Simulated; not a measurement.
## TiSi: energy along a strain

TiSi, Cmmm, a = 3.632 Å, b = 4.235 Å, c = 3.804 Å (as given, not relaxed at this level: -4.3 GPa). The structure is a Materials Project entry; whether it is the stable form wasn't checked. The program: PBEsol, PAW, 420 eV, Γ-centred 18×18×12 mesh on 2 atoms, Gaussian smearing 0.15 eV; no spin polarisation. Cell vectors (Å): 1.816 -2.118 0.000; 1.816 2.118 0.000; 0.000 0.000 3.804. The cell is strained by x per cent times the pattern (0 0 0 0 0 1) in the order xx yy zz yz xz xy (engineering shears), with fractional coordinates held. y is the free energy over the start, V0 = 14.630 Å³/atom. Symmetry makes y even in x. Points with a strain past 8.5 % were computed too (2) and aren't used here.

| x (%) | y (meV/atom) |
| --- | --- |
| -5.00 | 8.65 |
| 0.00 | 0.00 |
| 2.50 | 2.21 |
| 3.75 | 4.92 |
| 6.25 | 13.38 |
| 7.50 | ? |

Q: Fit y = c2 x² + c4 x⁴ to the other rows, get the stiffness along the pattern, and predict the missing energy.

A: Least squares on the rows shown. y = 0.35356 x² − 0.00028484 x⁴. The clamped-ion stiffness p·C·p = 2 × 3.536 eV × 160.2 / 14.630 Å³ = 77 GPa, which is C66 in these axes (second derivative at the start, which stands under stress). At x = 7.50 the fit asked for gives 18.99 meV/atom. The run gave 19.14 meV/atom, so the fit is 0.15 meV/atom too low, 0.78 % of the span of the series, against an rms of 0.008 meV/atom on the fitted rows. The row lies outside the fitted range. With a term in x⁶ added, a fit to the same known rows predicts 19.17 meV/atom, so most of the miss is curvature that the known rows already hold.

The energy rises with shear in every row, so this cell resists a change in the angle between its a and b axes. The rise is slightly slower than quadratic, and the computed point at 7.50 % lies above the fit, so the softening weakens towards larger strain. This shear lengthens one in-plane diagonal and shortens the other. Their first-order contributions cancel by symmetry, leaving a restoring energy that probably comes from directional Ti 3d–Si 3p bonding together with short-range repulsion, though an energy curve alone can't separate the two.

Holding the fractional coordinates costs nothing here. With one Ti and one Si per primitive cell, both atoms sit on inversion centres, which any homogeneous strain preserves, so no internal force arises and the 77 GPa is also the relaxed-ion value for this cell. It shouldn't be carried over to ordinary TiSi, which is known in the FeB-type structure with a different bonding network, and a positive C66 doesn't exclude an instability along another shear or a phonon.

Time and hardware: 8 of the runs behind this (PBEsol single point; inputs of 2 atoms) needed 7.9 to 63 s of wall time each (median 54 s), on one thread of Intel Xeon 6975P-C (Granite Rapids) or Intel Xeon at 2.5 GHz (Skylake/Cascade Lake). Launch command: `dft run input.yaml --threads 1 --pin off --max-ram 2560MiB --backend cpu --events-out ev --progress --plain --runs-dir out`. The hosts were shared, so the times are rough. The program was a development build.
